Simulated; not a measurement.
**Stability checks on a candidate for AlH3**

It was relaxed at this level from a cell as deposited in COD.

Level of theory: DFT PBE, scalar-relativistic, plane waves, PAW. The final run on the 8-atom cell used 420 eV, a Γ-centred 6×6×6 mesh, 0.02 eV smearing and no spin polarisation.

```xyz
8
Lattice="2.2439 1.2955 3.9482 -2.2439 1.2955 3.9482 0.0000 -2.5911 3.9482" Properties=species:S:1:pos:R:3 pbc="T T T"
Al    0.0000    0.0000    5.9222
Al    0.0000    0.0000    0.0000
H     0.5642   -1.2955    4.9352
H     0.8399    1.1364    4.9352
H    -1.4041    0.1592    4.9352
H    -0.5642    1.2955    6.9093
H    -0.8399   -1.1364    6.9093
H     1.4041   -0.1592    6.9093
```

The zero of energy is the elements' standard structures at the same level (H₂ as a molecule); no fitted shifts are applied.

Problem. These tests were run: energy against the elements; random kick, then relaxation without symmetry; phonons on a 2×2×2 q mesh. What do they show?

Solution.

```json
{"test": "energy against the elements", "result": "−0.003 eV/atom"}
{"test": "random kick, then relaxation without symmetry", "result": "returns"}
{"test": "phonons on a 2×2×2 q mesh", "result": "no imaginary mode on the mesh"}
```

It fails none of these tests outright. Competing phases weren't compared here. Undecided within the accuracy: energy against the elements.

With hydrogen, zero-point motion can shift formation energies by some tens of meV/atom. The kick test ran on a coarse mesh. The run for the phonons used a 6×6×6 k mesh.

Wall times, where recorded: PBE single point (8 atoms), 1.8 s; PBE cell relaxation (8 atoms), 11 s; PBE phonon run, 3.2 min. They ran on one thread of Arm Neoverse V2. Launch command: `dft run input.yaml --threads 1 --pin off --max-ram 2560MiB --backend cpu --events-out ev --progress --plain --runs-dir out`. This isn't a like-for-like benchmark. The hosts were shared, so the times are rough. The program was a development build.
